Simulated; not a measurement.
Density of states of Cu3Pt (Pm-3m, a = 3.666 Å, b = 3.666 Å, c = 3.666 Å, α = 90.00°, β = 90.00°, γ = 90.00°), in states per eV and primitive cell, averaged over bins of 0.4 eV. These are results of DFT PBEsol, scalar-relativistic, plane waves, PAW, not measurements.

Plane waves to 420 eV, a k mesh through Γ of 12×12×12 on the computed 4-atom cell and Gaussian smearing (0.10 eV); no spin polarisation.

The cell is relaxed at this level. The states (both spins) are summed by tetrahedra on a 18×18×18 mesh at the self-consistent density. Energies are bin centres; the table starts no lower than −8 eV and ends at 6 eV, or lower where the solved bands end.

It is a metal at this level.

```csv
E − E_F (eV),total,Cu 3d,Pt 5d,Cu 4s,Pt 6s
-7.85,0.43,0.01,0.01,0.28,0.12
-7.45,0.53,0.02,0.02,0.32,0.15
-7.05,0.68,0.04,0.05,0.38,0.21
-6.65,0.68,0.05,0.06,0.35,0.20
-6.25,0.77,0.10,0.11,0.38,0.17
-5.85,1.92,0.33,0.56,0.86,0.14
-5.45,3.62,1.11,1.39,0.82,0.26
-5.05,3.52,1.33,1.55,0.45,0.15
-4.65,4.10,2.00,1.66,0.27,0.13
-4.25,8.18,4.41,3.22,0.25,0.19
-3.85,5.44,3.07,2.08,0.10,0.08
-3.45,4.87,3.46,1.11,0.16,0.04
-3.05,9.66,8.23,1.00,0.21,0.06
-2.65,13.92,12.19,1.13,0.30,0.07
-2.25,10.18,9.06,0.71,0.18,0.06
-1.85,10.01,9.10,0.61,0.11,0.06
-1.45,9.51,7.18,2.13,0.08,0.05
-1.05,9.60,6.53,2.76,0.17,0.05
-0.65,6.00,3.55,1.96,0.32,0.06
-0.25,2.77,1.26,0.89,0.40,0.07
0.15,1.27,0.42,0.24,0.41,0.06
0.55,0.78,0.18,0.15,0.26,0.04
0.95,0.77,0.14,0.14,0.20,0.09
1.35,0.97,0.16,0.17,0.21,0.15
1.75,1.16,0.17,0.19,0.26,0.18
2.15,1.23,0.14,0.17,0.30,0.16
2.55,1.08,0.10,0.12,0.27,0.12
2.95,0.98,0.08,0.09,0.24,0.09
3.35,0.90,0.06,0.06,0.21,0.07
3.75,0.81,0.04,0.05,0.18,0.06
4.15,0.75,0.03,0.04,0.14,0.06
4.55,0.71,0.03,0.03,0.13,0.07
4.95,0.77,0.04,0.03,0.16,0.11
5.35,0.86,0.04,0.03,0.24,0.13
5.75,1.12,0.04,0.06,0.50,0.11
```

The columns after the total are the Löwdin projections on the occupied valence shells of the potentials. The rest of the total lies in shells that are empty in the free atom, which aren't projected, and between the atoms.

Spin-orbit coupling is left out, which matters for the bands of heavy elements.

Cost: 1 run of about 1 core-minutes, on Arm Neoverse V2 (shared hosts).